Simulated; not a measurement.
# InCuO2: the cost of one run

Method: DFT r2SCAN, PAW, plane waves, scalar-relativistic.

## (1) The system as given

Symmetry: R-3m, No. 166, trigonal system. Conventional cell: a = 3.292 Å, b = 3.292 Å, c = 17.388 Å, α = 90.00°, β = 90.00°, γ = 120.00°. In (site symmetry -3m) has 6 O at 2.17 Å as nearest neighbours. O (site symmetry 3m) has 1 Cu at 1.84 Å and 3 In at 2.17 Å as nearest neighbours. Cu (site symmetry -3m) has 2 O at 1.84 Å as nearest neighbours.

Coordinates:

```xyz
8
Lattice="-1.6461 -0.9504 11.5920 1.6461 -0.9504 11.5920 0.0000 1.9008 11.5920" Properties=species:S:1:pos:R:3 pbc="T T T"
In    0.0000    0.0000    8.6940
In    0.0000    0.0000   26.0820
O     0.0000    0.0000    1.8449
O     0.0000    0.0000   19.2329
O     0.0000    0.0000   15.5431
O     0.0000    0.0000   32.9311
Cu    0.0000    0.0000    0.0000
Cu    0.0000    0.0000   17.3880
```

In tables a label like Cu8 counts atoms in the order of input.yaml; a structure file may count by element.

Planned first: parallel moments, plain SCF; opposed moments +-, plain SCF; no spin polarisation; spin on, no moments given (the program may seed its own), plain SCF. Further starts follow from what these give.

“Plain SCF” means no search for lower states. 

Site moments are integrals over atomic spheres and don't add up to the total.

## (2) Parallel moments, plain SCF

File input.yaml:

```yaml
crystal:
  lattice:
    - [-1.64610025, -0.95037642, 11.592]
    - [1.64610025, -0.95037642, 11.592]
    - [0.0, 1.90075285, 11.592]
  atoms:
    - { symbol: In, position: [0.25, 0.25, 0.25] }
    - { symbol: In, position: [0.75, 0.75, 0.75] }
    - { symbol: O, position: [0.05305, 0.05305, 0.05305] }
    - { symbol: O, position: [0.55305, 0.55305, 0.55305] }
    - { symbol: O, position: [0.44695, 0.44695, 0.44695] }
    - { symbol: O, position: [0.94695, 0.94695, 0.94695] }
    - { symbol: Cu, position: [0.0, 0.0, 0.0], spin: 1.0 }
    - { symbol: Cu, position: [0.5, 0.5, 0.5], spin: 1.0 }
magnetization:
  spin_polarized: true
hamiltonian:
  xc: r2scan
  pseudopotentials: { kind: paw }
basis:
  ecutwfc: 500
kpoints:
  mp_grid: { grid: [4, 4, 4] }
scf:
  occupations: { method: gaussian, width: 0.05 }
  lower_state_search: "off"
output:
  forces: true
  stress: true
```

**Question.** How long does this run take on 2 threads of an x86-64 CPU, shared host, and how much memory does it need?

About 16 s, with a peak of 0.82 GiB.
